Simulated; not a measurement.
ScCu: levels with and without spin–orbit coupling

```
Sc Cu
1.0
     3.24087    0.00000    0.00000
     0.00000    3.24087    0.00000
     0.00000    0.00000    3.24087
Sc Cu
1 1
Direct
  0.50000 0.50000 0.50000
  0.00000 0.00000 0.00000
```

Atom numbers follow the list: Sc1, Cu2.

Structure from Materials Project entry mp-1169 (possibly hypothetical), not relaxed further.

Methods: DFT, PBE, all-electron LAPW, scalar-relativistic; DFT, PBE, all-electron LAPW, Dirac equation with spin-orbit coupling.

The runs use a Γ-centred 13×13×13 k mesh, Fermi–Dirac smearing of 0.05 eV, basis error target 1 meV/atom, no spin polarisation.

Levels between -8 and 1 eV, each run counted from its own valence-band top where it has a gap, else its Fermi level. Scalar levels are listed once for both spins; with the coupling every spinor state is counted. Levels near the edges of the range can cross them.

Q: At Γ (0.000, 0.000, 0.000) the scalar-relativistic levels are -7.13, -3.84 (×2), -2.96 (×3), 0.56 (×2). What are they with spin–orbit coupling?

A: -7.13 (×2), -3.86 (×4), -3.00 (×4), -2.85 (×2), 0.56 (×4).

Q: At R (0.500, 0.500, 0.500) the scalar-relativistic levels are -3.44 (×3), -2.60 (×2), -1.46 (×3). What are they with spin–orbit coupling?

A: -3.51 (×4), -3.35 (×2), -2.59 (×4), -1.49 (×2), -1.44 (×4).

Q: At M (0.500, 0.500, 0.000) the scalar-relativistic levels are -4.21, -3.91, -3.30 (×2), -2.62, -1.77, 0.16 (×2), 0.94. What are they with spin–orbit coupling?

A: -4.22 (×2), -3.93 (×2), -3.35 (×2), -3.25 (×2), -2.60 (×2), -1.77 (×2), 0.15 (×2), 0.17 (×2), 0.94 (×2).

Of two timed runs behind this (inputs of 2 atoms), the shorter took 16 s of wall time and the longer 2.3 min, on one thread (processor not recorded). The program was a development build.
